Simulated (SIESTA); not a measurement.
## Sn2Ir: relaxation of cell and atoms with PBE

Sn2Ir:

```
Ir Sn
1.0
     0.00000    3.16900    3.16900
     3.16900    0.00000    3.16900
     3.16900    3.16900    0.00000
Ir Sn
1 2
Direct
  0.00000 0.00000 0.00000
  0.75000 0.75000 0.75000
  0.25000 0.25000 0.25000
```

```
Program             : SIESTA 5.4.2
Task                : relaxation of cell and atoms
Functional          : PBE
Potentials or basis : PseudoDojo 0.4 standard (PBE files)
Basis               : DZP (energy shift 0.003 Ry; two zetas on semicore shells)
Grid cutoff         : 800 Ry
Energy shift        : 0.003 Ry
k mesh              : 5 × 5 × 5
Occupations         : fermi-dirac, width 0.05 eV
Spin                : no spin polarisation
optimiser           : Broyden
force tolerance     : 0.04 eV/Å
```

```
Relaxed volume                         : 22.70 Å³/atom
Relaxed cell                           : a = 4.584 Å, b = 4.584 Å, c = 4.584 Å, α = 60.00°, β = 60.00°, γ = 60.00°
Space group after relaxing (to 0.05 Å) : Fm-3m (No. 225)
Energy gained by relaxing              : 36.8 meV/atom
Ionic steps                            : 4
Pressure after relaxing                : 0.0 GPa
Band gap on the k mesh                 : none (metal or under the smearing width)
```

The path:
| step | energy change (eV) | largest force (eV/Å) | pressure (GPa) | volume (Å³) |
| --- | --- | --- | --- | --- |
| 1 | 0.0000 | 0.0000 | 8.35 | 63.65 |
| 2 | -0.0252 | 0.0000 | 7.24 | 64.17 |
| 3 | -0.1102 | 0.0001 | 0.33 | 67.89 |
| 4 | -0.1105 | 0.0000 | -0.04 | 68.11 |

Final structure:
```xyz
3
Lattice="0.0001 3.2415 3.2415 3.2415 0.0001 3.2415 3.2415 3.2415 0.0001" Properties=species:S:1:pos:R:3 pbc="T T T"
Ir    0.0000    0.0000    0.0000
Sn    4.8622    4.8622    4.8622
Sn    1.6207    1.6207    1.6207
```

Levels at points of the mesh, in eV from the Fermi level:
```tsv
k point	band 20	band 21	band 22	band 23	band 24	band 25	band 26	band 27
(0.00, 0.00, 0.00)	-1.77	-1.77	3.71	3.71	3.71	3.89	3.89	3.89
```

It took 3.2 min on 1 thread of Intel(R) Xeon(R) 6975P-C (Granite Rapids), with other jobs on the host, peak memory 0.5 GiB.

Caveat: short orbitals over semicore shells can move pressures by several GPa; the valence orbitals were made in a potential fitted to the semicore shell under them, which widens gaps by tenths of an eV or more; the basis of atomic orbitals isn't converged, which shifts pressures, moduli and gaps. PBE usually gives volumes a little too large and moduli too small.
